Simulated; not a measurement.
Start of a relaxation, 1 BF3 a cell, flat, over a top W site (WC, P-6m2 (No. 187), (1 0 0) face):

```xyz
28
Lattice="5.6653 0.0000 0.0000 0.0000 5.8038 0.0000 0.0000 0.0000 23.8640" Properties=species:S:1:pos:R:3 pbc="T T T"
C     1.4163    0.0000    8.0000
C     1.4163    2.9019    8.0000
C     4.2490    0.0000    8.0000
C     4.2490    2.9019    8.0000
W     0.0000    4.3529    8.8377
W     0.0000    1.4510    8.8377
W     2.8327    4.3529    8.8377
W     2.8327    1.4510    8.8377
C     1.4163    4.3529   10.5131
C     1.4163    1.4510   10.5131
C     4.2490    4.3529   10.5131
C     4.2490    1.4510   10.5131
W     0.0000    2.9019   11.3612
W     0.0000    0.0000   11.3612
W     2.8327    2.9019   11.3612
W     2.8327    0.0000   11.3612
C     1.4163    2.9019   13.0544
C     1.4163    0.0000   13.0544
C     4.2490    2.9019   13.0544
C     4.2490    0.0000   13.0544
W     0.0000    1.4510   13.8354
W     0.0000    4.3529   13.8354
W     2.8327    1.4510   13.8354
W     2.8327    4.3529   13.8354
B     0.0000    1.4510   16.7954
F     1.0211    2.2874   16.7954
F     0.2138    0.1484   16.7954
F    -1.2349    1.9171   16.7954
```

Method: DFT PBE+D3(BJ), scalar-relativistic, plane waves, PAW. Settings: cutoff 420 eV, Γ-centred mesh 4×3×1 on the computed 28-atom cell, Gaussian smearing of 0.10 eV; no spin polarisation. The cell repeats along c with a dipole correction in the vacuum.

Atoms 1, 2, 3, 4, 5, 6, 7, 8, 9, 10, 11, 12 (counted from 1) are held. The cell is fixed. Force threshold 0.04 eV/Å.

(1) Where does it end?

The end is the local minimum or symmetric point that this start leads to. The slab is only 5.9 Å thick, so the energy isn't converged with thickness.

Spin–orbit coupling is left out, which can shift energies with elements as heavy as these. Spin polarisation was left out, and a magnetic state may lie lower.

## Answers

(1) The energy falls by 0.389 eV in 25 steps, to:

```
CELL_PARAMETERS angstrom
5.66533 0.00000 0.00000
0.00000 5.80381 0.00000
0.00000 0.00000 23.86396
ATOMIC_POSITIONS crystal
C 0.25000 0.00000 0.33523
C 0.25000 0.50000 0.33523
C 0.75000 0.00000 0.33523
C 0.75000 0.50000 0.33523
W 0.00000 0.75000 0.37034
W 0.00000 0.25000 0.37034
W 0.50000 0.75000 0.37034
W 0.50000 0.25000 0.37034
C 0.25000 0.75000 0.44054
C 0.25000 0.25000 0.44054
C 0.75000 0.75000 0.44054
C 0.75000 0.25000 0.44054
W 0.00007 0.50004 0.47621
W 0.00006 0.00000 0.47596
W 0.49995 0.50000 0.47624
W 0.49994 0.00000 0.47596
C 0.25018 0.50029 0.54739
C 0.24996 0.99993 0.54691
C 0.75000 0.50008 0.54724
C 0.75017 0.99992 0.54654
W 0.99957 0.24876 0.57966
W 0.99970 0.75147 0.57983
W 0.50068 0.24831 0.57973
W 0.50038 0.75155 0.57978
B 0.77085 0.08305 0.72524
F 0.95332 0.22602 0.72302
F 0.80726 0.85896 0.73129
F 0.55240 0.16568 0.72485
```

Cost: 1 run of about 49 core-minutes, on Intel Xeon Platinum 8488C (Sapphire Rapids) (shared hosts).